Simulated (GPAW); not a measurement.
# PbO (Litharge) (P4/nmm) in GPAW: further runs

Aim: see how the results for PbO (Litharge) move with the level of theory and the settings. Levels: PBE, TPSS, PBE-EpsX. Tasks: dielectric tensor, one-shot levels on a semilocal density, hybrid scf.

Everything below comes from runs of GPAW 26.7.0. Logs are shortened: lines on timing, memory, paths and dates and some standing lists are left out, and cuts for length are marked. The log counts tension as positive stress, the text compression.

**1. The undisturbed crystal**

It takes space group P4/nmm (No. 129, tetragonal). The conventional cell has a = 3.990 Å, b = 3.990 Å, c = 5.010 Å, α = 90.00°, β = 90.00°, γ = 90.00°. Around Pb (site symmetry 4mm) lie 4 O at 2.33 Å. O (site symmetry -4m2) has 4 Pb at 2.33 Å as nearest neighbours.

**2. Dielectric tensor, PBE (volume scaled by 0.92)**

Input file run.py:

```python
import numpy as np
from ase.dft.bandgap import bandgap
from ase.io import read, write
from gpaw import GPAW, PW
from gpaw.response.df import DielectricFunction

atoms = read('POSCAR')

calc = GPAW(mode=PW(600),
            xc='PBE',
            kpts={'size': (6, 6, 5), 'gamma': True},
            occupations={'name': 'fermi-dirac', 'width': 0.001},
            nbands=33,
            convergence={'density': 1e-06},
            maxiter=150,
            txt='gpaw.txt')
atoms.calc = calc
energy = atoms.get_potential_energy()
calc.write('gs.gpw')
write('result.traj', atoms)
print(f'Energy: {energy:.6f} eV')
print('Fermi level:', round(calc.get_fermi_level(), 4), 'eV')
print(f'Gap: {bandgap(calc)[0]:.4f} eV, direct: {bandgap(calc, direct=True)[0]:.4f} eV')

for size in [(10, 10, 8), (13, 13, 11)]:
    name = 'x'.join(str(n) for n in size)
    dense = calc.fixed_density(kpts={'size': size, 'gamma': True},
                               nbands=58, convergence={'bands': 52, 'eigenstates': 1e-7},
                               update_fermi_level=True, txt=f'dense-{name}.txt')
    dense.write(f'{name}.gpw', mode='all')
    df = DielectricFunction(f'{name}.gpw', frequencies=np.array([0.0]), hilbert=False, eta=0.001,
                            ecut=80, nbands=52, intraband=False, txt=f'df-{name}.txt')
    for xc in ['RPA', 'LR0.3', 'LR0.1']:
        for direction in ['x', 'y', 'z', [0, 1, 1], [1, 0, 1], [1, 1, 0]]:
            e0, e = df.get_macroscopic_dielectric_constant(xc=xc, direction=direction)
            print(f'{name} {xc} {direction}: {e0:.4f} without, {e:.4f} with local fields')
```

Input file POSCAR:

```
PbO
1.0
    3.8806294166      0.0000000000      0.0000000000
    0.0000000000      3.8806294166      0.0000000000
    0.0000000000      0.0000000000      4.8726700194
Pb O
2 2
Direct
    0.5000000000      0.0000000000      0.7600000000
    0.0000000000      0.5000000000      0.2400000000
    0.5000000000      0.5000000000      0.0000000000
    0.0000000000      0.0000000000      0.0000000000
```

Potentials or basis: GPAW PAW data sets (gpaw-data 1.2.1), pw.

The run is started by

```console
OMP_NUM_THREADS=1 python run.py
```

gpaw.txt:

```text
__  _  _
 | _ |_)|_||  |
 |__||  | ||/\| - 26.7.0

Input parameters:
  mode=PW(ecut=600.0),
  convergence={'density': 1e-06},
  kpts=MonkhorstPack(size=(6, 6, 5), gamma=True),
  maxiter=150,
  nbands=33,
  occupations=Occupations(name='fermi-dirac', width=0.001),
  xc=XC(name='PBE')

Diagonalizing LCAO Hamiltonian
Converting LCAO to pw mode
   .---------.
  /|         |
 * |         |
 | |  Pb     |
 | |         |
 | |         |
 |Pb---------.
 |/    O    /
 O---------*

Atoms  # Å, Bohr magnetons
|   | symbol |        x |        y |        z |    initial magnetic moments |
|---|--------|----------|----------|----------|-----------------------------|
| 0 |     Pb | 1.940315 | 0.000000 | 3.703229 | ( 0.0000,  0.0000,  0.0000) |
| 1 |     Pb | 0.000000 | 1.940315 | 1.169441 | ( 0.0000,  0.0000,  0.0000) |
| 2 |      O | 1.940315 | 1.940315 | 0.000000 | ( 0.0000,  0.0000,  0.0000) |
| 3 |      O | 0.000000 | 0.000000 | 0.000000 | ( 0.0000,  0.0000,  0.0000) |

Unit cell  # Å
| periodic |        x |        y |        z |  lengths |    angles |
|----------|----------|----------|----------|----------|-----------|
|      yes | 3.880629 | 0.000000 | 0.000000 | 3.880629 | 90.000000 |
|      yes | 0.000000 | 3.880629 | 0.000000 | 3.880629 | 90.000000 |
|      yes | 0.000000 | 0.000000 | 4.872670 | 4.872670 | 90.000000 |

Number of symmetries: 8
Symmetry operations  # r_c * U_cc + t_c -> r_c
|   | kind |            matrix            |
|---|------|------------------------------|
| 0 |  E   |  1, 0, 0,  0, 1, 0,  0, 0, 1 |
| 1 |  σ   |  1, 0, 0,  0,-1, 0,  0, 0, 1 |
| 2 |  C2  |  0, 1, 0,  1, 0, 0,  0, 0,-1 |
| 3 |  S4  |  0, 1, 0, -1, 0, 0,  0, 0,-1 |
| 4 |  S4  |  0,-1, 0,  1, 0, 0,  0, 0,-1 |
| 5 |  C2  |  0,-1, 0, -1, 0, 0,  0, 0,-1 |
| 6 |  σ   | -1, 0, 0,  0, 1, 0,  0, 0, 1 |
| 7 |  C2  | -1, 0, 0,  0,-1, 0,  0, 0, 1 |

BZ-sampling:
  Number of BZ points: 180
  Number of IBZ points: 30

  Monkhorst-Pack size: [6, 6, 5]
  Monkhorst-Pack shift: [0.08333333333333333, 0.08333333333333333, 0.0]

K-points  # in reciprocal-cell coordinates
|     |                                coordinates |     weight |
|-----|--------------------------------------------|------------|
|   0 | (  0.00000000,   0.00000000,   0.00000000) | 0.00555556 |
|   1 | (  0.00000000,   0.00000000,   0.20000000) | 0.01111111 |
|   2 | (  0.00000000,   0.00000000,   0.40000000) | 0.01111111 |
|   3 | (  0.16666667,   0.00000000,   0.00000000) | 0.02222222 |
|   4 | (  0.16666667,   0.00000000,   0.20000000) | 0.04444444 |
|   5 | (  0.16666667,   0.00000000,   0.40000000) | 0.04444444 |
|   6 | (  0.16666667,   0.16666667,   0.00000000) | 0.02222222 |
|   7 | (  0.16666667,   0.16666667,   0.20000000) | 0.04444444 |
|   8 | (  0.16666667,   0.16666667,   0.40000000) | 0.04444444 |
|   9 | (  0.33333333,   0.00000000,   0.00000000) | 0.02222222 |
| ... |                                            |            |
|  29 | (  0.50000000,   0.50000000,   0.40000000) | 0.01111111 |

Plane wave coefficients: 2464
Cutoff: 600.0 eV

Spin-components: 1 (collinear spins)
Bands:           33
Projectors:      22
Spin-degeneracy: 2
Datatype:        complex128

Parallelization:
  kpt:    1
  domain: 1
  band:   1

Density:
  Valence electrons: 40.0
  Components: 1
  Grid points: [24 24 28]
  Charge: 0.0  # |e|

Potential:
  Grid points: [24 24 28]

species:
  Pb:
    name:    Lead
    Z:       82.0
    valence: 14
    core:    68
    charge:  0.0  # [|e|]
    compensation charges:
      type: gauss
      rc: 0.38  # [Å]
      lmax: 2
    cutoffs:
      filter: 2.36  # [Å]
      core: 2.43  # [Å]
    projectors
    | kind |    occ | energy [eV] | rcut [Å] |
    |------|--------|-------------|----------|
    |   6s |  2.000 |     -11.969 |    1.259 |
    |   6p |  2.000 |      -3.506 |    1.275 |
    |   5d | 10.000 |     -21.211 |    1.217 |
    |    s |        |      15.243 |    1.259 |
    |    p |        |      23.705 |    1.275 |
    |    d |        |       6.001 |    1.217 |

    Using partial waves for Pb as LCAO basis

  O:
    name:    Oxygen
    Z:       8.0
    valence: 6
    core:    2
    charge:  0.0  # [|e|]
    compensation charges:
      type: gauss
      rc: 0.21  # [Å]
      lmax: 2
    cutoffs:
      filter: 1.17  # [Å]
      core: 0.83  # [Å]
    projectors
    | kind |    occ | energy [eV] | rcut [Å] |
    |------|--------|-------------|----------|
    |   2s |  2.000 |     -23.961 |    0.688 |
    |   2p |  4.000 |      -9.029 |    0.598 |
    |    s |        |       3.251 |    0.688 |
    |    p |        |      18.182 |    0.598 |
    |    d |        |       0.000 |    0.619 |

    Using partial waves for O as LCAO basis

Reference energy: -1138630.631331  # eV

eigensolver:
  PPCG
  Converge bands: occupied
  niter=2

density mixing:
  MSR1-Mixer
  Pratt-step length: 0.05
  Maximum mixing coefficient: 0.75
  Old densities: 10
  SVD Regularization: 0.005
  Good broyden scale: 1.0
  Trust region scale: 1.0
  Backstep threshold: 4.0
  History deletion threshold: 6.0
  Fourier metric: weight=20.0, sigma=0.015

occupation numbers:
  Fermi-Dirac:
    width: 0.0010  # eV

poisson solver:
  ecut: 4800.0  # eV

xc functional:
  name: PBE with 2 nearest neighbor stencil

convergence criteria:
- Maximum integral of absolute [dens]ity change: 1e-06 electrons / valence electron
- Maximum [total energy] change in last 3 cyles: 0.0005 eV / valence electron
- Maximum integral of absolute [eigenst]ate change: 4e-08 eV^2 / valence electron
maximum number of iterations: 150

SCF iterations
|iter     | |      energy | eigst |  dens |
|---------|-|-------------|-------|-------|
|iter:   1| |  -25.890146 | +0.07 |       |
|iter:   2| |  -24.622672 | -1.30 | -0.98 |
|iter:   3| |  -22.026337 | -0.68 | -1.04 |
|iter:   4| |  -22.001518 | -2.63 | -1.53 |
|iter:   5| |  -22.001903 | -2.71 | -1.76 |
|iter:   6| |  -22.002590c| -3.76 | -2.52 |
|iter:   7| |  -22.002744c| -4.90 | -3.04 |
|iter:   8| |  -22.002719c| -5.37 | -3.32 |
|iter:   9| |  -22.002719c| -6.43 | -3.84 |
|iter:  10| |  -22.002719c| -7.39 | -4.52 |
|iter:  11| |  -22.002719c| -7.59c| -4.87 |
|iter:  12| |  -22.002719c| -8.21c| -5.70 |
|iter:  13| |  -22.002719c| -8.71c| -6.36c|

Converged in 13 steps
Energy contributions relative to reference atoms: (reference = -1138630.631331)

Energy contributions:
  Kinetic:          57.539810
  Coulomb:         -53.241314
  Zero:              0.001089
  External:          0.000000
  Xc:              -26.302305
  Entropy:          -0.000000
  Spinorbit:         0.000000
  ----------------------------
  Free energy:     -22.002719
  Extrapolated:    -22.002719

dipole moment: (-27.170235, -27.170235, -27.398487)  # |e|*Ang

Fermi level: 7.056
Eigenvalues  # (at kpt = [0.000, 0.000, 0.000])
| band index |      eig [eV] | occ [0-2] |
|------------|---------------|-----------|
|          0 |       -12.418 |     2.000 |
|        ... |               |           |
|         12 |        -0.746 |     2.000 |
|         13 |        -0.177 |     2.000 |
|         14 |         1.882 |     2.000 |
|         15 |         1.882 |     2.000 |
|         16 |         4.652 |     2.000 |
|         17 |         4.680 |     2.000 |
[... 8 lines left out ...]
|         26 |        14.277 |     0.000 |
|         27 |        14.773 |     0.000 |
|        ... |               |           |
|         32 |        23.563 |     0.000 |

Gap: 0.962 eV
Transition (v -> c):
  (s=0, k=0, n=19, [0.00, 0.00, 0.00]) -> (s=0, k=27, n=20, [0.50, 0.50, 0.00])
Direct/indirect transitions are different
Direct gap: 2.399 eV
Transition at: (s=0, k=27, n=19, [0.50, 0.50, 0.00])
# Writing to gs.gpw (mode='')
```

It took 15 min on 1 thread of Arm Neoverse V2, shared host; peak memory 1.2 GiB.

Results:

```yaml
Free_energy: -22.0027 eV
Band_gap_on_the_k_mesh: 0.96 eV, indirect (least direct gap 2.40 eV)
Electronic_dielectric_tensor_diagonal: 6.52, 6.52, 6.05
```

Electronic dielectric tensor:
```
6.52 0.00 0.00
0.00 6.52 0.00
0.00 0.00 6.05
```

Caveat: the long-wavelength limit can be off by a per cent or two; spin-orbit coupling is left out, which as a rule narrows the gap of such compounds by several tenths of an eV; an odd mesh through Γ misses points on the zone boundary, where band edges often lie.

**3. One-shot levels on a semilocal density, TPSS (volume scaled by 0.92)**

Input file run.py:

```python
import numpy as np
from ase.dft.bandgap import bandgap
from ase.io import read, write
from ase.units import Ha
from gpaw import GPAW, PW
from gpaw.hybrids.energy import non_self_consistent_energy
from gpaw.new.pw.nschse import non_self_consistent_matrix_elements

atoms = read('POSCAR')

calc = GPAW(mode=PW(600),
            xc='MGGA_X_TPSS+MGGA_C_TPSS',
            kpts={'size': (3, 3, 2), 'gamma': True},
            occupations={'name': 'fermi-dirac', 'width': 0.05},
            nbands=33,
            convergence={'density': 1e-06, 'bands': 31},
            eigensolver={'name': 'davidson', 'niter': 2},
            symmetry={'point_group': False},
            maxiter=75,
            txt='gpaw.txt')
atoms.calc = calc
energy = atoms.get_potential_energy()
calc.write('gs.gpw')
write('result.traj', atoms)
print(f'Energy: {energy:.6f} eV')
print('Fermi level:', round(calc.get_fermi_level(), 4), 'eV')
print(f'Gap: {bandgap(calc)[0]:.4f} eV, direct: {bandgap(calc, direct=True)[0]:.4f} eV')

calc.write('wfs.gpw', mode='all')
eps = calc.eigenvalues()
free = calc.get_potential_energy(force_consistent=True)
semilocal_x = free + calc.get_xc_difference('MGGA_X_TPSS')  # without correlation
exact_x = non_self_consistent_energy(calc, 'EXX').sum()
h_x = non_self_consistent_matrix_elements(GPAW('wfs.gpw').dft, 'MGGA_X_TPSS')
h_exx = non_self_consistent_matrix_elements(GPAW('wfs.gpw').dft, 'EXX')
shift = np.einsum('sknn->skn', h_exx - h_x).real * Ha
np.savetxt('shift.dat', shift[..., :31].reshape((-1, 31)), fmt='%.4f')
occupied = eps < calc.get_fermi_level()
for name, a in {'TPSSh': 0.1, 'TPSS0': 0.25}.items():
    levels = (eps + a * shift)[..., :31]
    gap = levels[~occupied[..., :31]].min() - levels[occupied[..., :31]].max()
    print(f'{name}: share {a}, energy {free + a * (exact_x - semilocal_x):.6f} eV, gap {gap:.4f} eV')
```

POSCAR is that of step 2.

Potentials or basis: GPAW PAW data sets (gpaw-data 1.2.1), pw.

The run is started by

```console
OMP_NUM_THREADS=1 python run.py
```

gpaw.txt:

```text
__  _  _
 | _ |_)|_||  |
 |__||  | ||/\| - 26.7.0

Input parameters:
  mode=PW(ecut=600.0),
  convergence={'density': 1e-06, 'bands': 31},
  eigensolver=Davidson(niter=2),
  kpts=MonkhorstPack(size=(3, 3, 2), gamma=True),
  maxiter=75,
  nbands=33,
  occupations=Occupations(name='fermi-dirac', width=0.05),
  symmetry=Symmetry(point_group=False),
  xc=XC(name='MGGA_X_TPSS+MGGA_C_TPSS')

Diagonalizing LCAO Hamiltonian
Converting LCAO to pw mode
   .---------.
  /|         |
 * |         |
 | |  Pb     |
 | |         |
 | |         |
 |Pb---------.
 |/    O    /
 O---------*

Atoms  # Å, Bohr magnetons
|   | symbol |        x |        y |        z |    initial magnetic moments |
|---|--------|----------|----------|----------|-----------------------------|
| 0 |     Pb | 1.940315 | 0.000000 | 3.703229 | ( 0.0000,  0.0000,  0.0000) |
| 1 |     Pb | 0.000000 | 1.940315 | 1.169441 | ( 0.0000,  0.0000,  0.0000) |
| 2 |      O | 1.940315 | 1.940315 | 0.000000 | ( 0.0000,  0.0000,  0.0000) |
| 3 |      O | 0.000000 | 0.000000 | 0.000000 | ( 0.0000,  0.0000,  0.0000) |

Unit cell  # Å
| periodic |        x |        y |        z |  lengths |    angles |
|----------|----------|----------|----------|----------|-----------|
[... 143 lines left out ...]
|iter:   2| |  114.160819 | +2.07 | -0.54 |
|iter:   3| |  -45.002252 | +1.97 | -0.59 |
|iter:   4| |  -29.558457 | +0.08 | -0.45 |
|iter:   5| |   -6.091923 | -0.07 | -0.60 |
|iter:   6| |   -5.802358 | -0.68 | -0.84 |
|iter:   7| |   -0.575374 | -0.41 | -0.87 |
|iter:   8| |   -0.014836 | -0.90 | -1.05 |
|iter:   9| |    1.768059 | -0.51 | -1.10 |
|iter:  10| |    2.242614 | -0.96 | -1.37 |
|iter:  11| |    2.299544 | -1.28 | -1.78 |
|iter:  12| |    2.283203 | -2.17 | -2.23 |
|iter:  13| |    2.301917c| -1.86 | -2.16 |
|iter:  14| |    2.301285c| -2.55 | -2.84 |
|iter:  15| |    2.301276c| -3.18 | -3.65 |
|iter:  16| |    2.301278c| -3.65 | -3.96 |
|iter:  17| |    2.301276c| -4.12 | -4.13 |
|iter:  18| |    2.301276c| -4.47 | -4.55 |
|iter:  19| |    2.301276c| -4.75 | -5.03 |
|iter:  20| |    2.301276c| -5.08 | -5.63 |
|iter:  21| |    2.301276c| -5.42 | -6.27c|
|iter:  22| |    2.301276c| -5.61 | -6.86c|
|iter:  23| |    2.301276c| -5.89 | -7.30c|
|iter:  24| |    2.301276c| -6.18 | -7.67c|
|iter:  25| |    2.301276c| -6.30 | -8.36c|
|iter:  26| |    2.301276c| -6.60 | -8.68c|
|iter:  27| |    2.301276c| -6.75 | -9.05c|
|iter:  28| |    2.301276c| -7.08 | -9.26c|
|iter:  29| |    2.301276c| -7.29 | -9.80c|
|iter:  30| |    2.301276c| -7.44c|-10.16c|

Converged in 30 steps
Energy contributions relative to reference atoms: (reference = -1138630.631331)

Energy contributions:
  Kinetic:          57.531447
  Coulomb:         -53.912000
  Zero:              0.572798
  External:          0.000000
  Xc:               -1.890969
  Entropy:          -0.000000
  Spinorbit:         0.000000
  ----------------------------
  Free energy:       2.301276
  Extrapolated:      2.301276

dipole moment: (-27.180420, -27.180420, -27.407062)  # |e|*Ang

Fermi level: 7.702
Eigenvalues  # (at kpt = [0.000, 0.000, 0.000])
| band index |      eig [eV] | occ [0-2] |
|------------|---------------|-----------|
|          0 |       -13.063 |     2.000 |
|        ... |               |           |
|         12 |        -0.833 |     2.000 |
|         13 |        -0.329 |     2.000 |
|         14 |         1.679 |     2.000 |
|         15 |         1.679 |     2.000 |
|         16 |         4.475 |     2.000 |
|         17 |         4.510 |     2.000 |
[... 8 lines left out ...]
|         26 |        14.177 |     0.000 |
|         27 |        14.650 |     0.000 |
|        ... |               |           |
|         32 |        23.792 |     0.000 |

Gap: 2.076 eV
Transition (v -> c):
  (s=0, k=0, n=19, [0.00, 0.00, 0.00]) -> (s=0, k=4, n=20, [0.33, -0.33, 0.00])
Direct/indirect transitions are different
Direct gap: 2.620 eV
Transition at: (s=0, k=0, n=19, [0.00, 0.00, 0.00])
# Writing to gs.gpw (mode='')

# Writing to wfs.gpw (mode='all')
```

shift.dat:

```text
-12.3112 -11.8585 -10.0739 -10.0739 -9.9396 -10.1323 -9.8947 -9.9000 -10.0094 -10.0094 -9.9036 -10.2333 -6.4827 -5.6869 -6.9400 -6.9400 -6.2440 -6.2524 -6.2524 -3.3562 2.6501 2.9835 3.1784 3.1784 3.6617 3.6617 3.4263 3.2553 3.6854 4.0596 4.5237
[... 7 lines left out ...]
-12.1341 -12.0096 -10.0867 -9.9431 -9.9144 -10.1088 -9.9609 -9.9426 -9.9133 -9.9978 -10.0498 -10.1391 -7.0363 -6.8013 -6.7272 -6.6046 -4.8570 -6.0995 -6.0589 -4.0862 1.8349 2.3156 3.0776 3.3512 3.4701 4.2550 4.0298 4.1403 4.2821 4.4983 4.4430
-12.1299 -12.0132 -9.9932 -10.0793 -9.9191 -10.0850 -10.0374 -9.9193 -9.9117 -9.9374 -10.0494 -10.1302 -6.9545 -6.7710 -6.7070 -6.4930 -6.2705 -4.3634 -4.8319 -6.0607 2.5593 2.3776 2.7929 3.4166 3.5135 4.3085 4.0753 3.8760 4.2678 3.9789 4.1090
```

Wall time 4 min (1 thread of Arm Neoverse V2, shared host); peak memory 0.56 GiB.

The run converged, but some of its settings lie outside the range that counts as converged, so its numbers aren't taken as properties of the crystal.

Results:

```yaml
Free_energy: 2.3013 eV
Band_gap_on_the_k_mesh: 2.08 eV, indirect (least direct gap 2.62 eV)
```

Caveat: the k mesh is coarse (spacing up to 0.64 Å⁻¹), so the values aren't converged; energy and the plain gap are those of the semilocal run; the hybrids' values are one shot on its orbitals and mesh; spin-orbit coupling is left out, which as a rule narrows the gap of such compounds by several tenths of an eV; an odd mesh through Γ misses points on the zone boundary, where band edges often lie.

(Part 1 of 2 ends here.)
